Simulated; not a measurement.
## SbAs: the change of energy above given cell and pressure with volume ratio

All results are calculated. Plane-wave density functional theory, PAW datasets, Gaussian smearing 0.05 eV: equation of state, the given cell scaled in volume with shape and atoms relaxed at each volume.

The cell before it is scaled or strained (space group R-3m, No. 166):
```
CELL_PARAMETERS angstrom
2.06010 1.18940 3.40980
-2.06010 1.18940 3.40980
0.00000 -2.37880 3.40980
ATOMIC_POSITIONS crystal
Sb 0.50000 0.50000 0.50000
As 0.00000 0.00000 0.00000
```

Settings of every row: paw set soft_2; functional PBE; spin treatment none; moment partition spheres; spin axis none; wave cutoff 420 eV; k mesh 10x10x10; symmetry use detected.

Atom hubbard u: 0 on all atoms.

```
row  volume ratio  V (Å³/atom)  energy above given cell (meV per atom)  pressure (GPa)
  1          0.96       24.063                                    9.01           2.952
  2          0.98       24.564                                    2.21           1.402
  3             1       25.066                                       0          -0.002
  4          1.02       25.567                                       ?               ?
  5          1.04       26.068                                    7.73          -2.416
```

Question: what energy above given cell and pressure should row 4 give?

Worked fit of energy above given cell. Take u = (V_r/V)^(2/3) − 1 with V_r = 24.815 Å³ an atom, which is twice the finite (Eulerian) strain; such expansions in the strain, on which the Birch-Murnaghan equation of state is built, carry the rest volume and the bulk modulus. The shown rows have u = 0.02073, 0.0068, -0.00669, -0.03231. Least squares give energy above given cell = 0.555 + 161.74 × u + 11878 × u² meV per atom; a straight line predicts inner rows, each left out in turn, worse (root mean square 5.2 against 0.012 meV per atom). The rows lie off it by 0.00, 0.01, 0.00, 0.00. Its lowest point lies at u = -0.0068, or V = 25.07 Å³ an atom, and the curvature there gives the bulk modulus with shape and atoms relaxed, B = (4/9)(1 + u)² E″(u)/V = 66.6 GPa. The withheld row has u = -0.01971, so the fit gives 0.555 + 161.74 × (-0.01971) + 11878 × (-0.01971)² = 1.98 meV per atom.

The calculation gave 1.98 meV per atom. The fit meets it to the printed digit.

Worked fit of pressure. Take u = (V_r/V)^(2/3) − 1 with V_r = 24.815 Å³ an atom, which is twice the finite (Eulerian) strain; such expansions in the strain, on which the Birch-Murnaghan equation of state is built, carry the rest volume and the bulk modulus. The shown rows have u = 0.02073, 0.0068, -0.00669, -0.03231. Least squares give pressure = 0.6827 + 104.157 × u + 255.47 × u² GPa; a straight line predicts inner rows, each left out in turn, worse (root mean square 0.11 against 0.0017 GPa). The rows lie off it by 0.000, -0.001, 0.001, 0.000. The pressure vanishes at u = -0.0067, or V = 25.07 Å³ an atom, and there the bulk modulus with shape and atoms relaxed is B = −V dP/dV = (2/3)(1 + u) dP/du = 66.7 GPa. The withheld row has u = -0.01971, so the fit gives 0.6827 + 104.157 × (-0.01971) + 255.47 × (-0.01971)² = -1.271 GPa.

The calculation gave -1.274 GPa. The fit lies 0.003 GPa (0.056 % of the column's range) above it; its largest miss of a shown row is 0.001 GPa.

Wall time of the runs with 2 atoms in the input, where recorded: PBE fixed-volume relaxation (4 runs), 5.1 to 7.9 s each; PBE single point, 13 s. They ran on 2 threads of Arm Neoverse V2. Launch command: `dft run input.yaml --threads 2 --pin off --max-ram 2662MiB --backend cpu --events-out ev --progress --plain --runs-dir out`. This isn't a like-for-like benchmark. The hosts were shared with other jobs. The program was a development build.
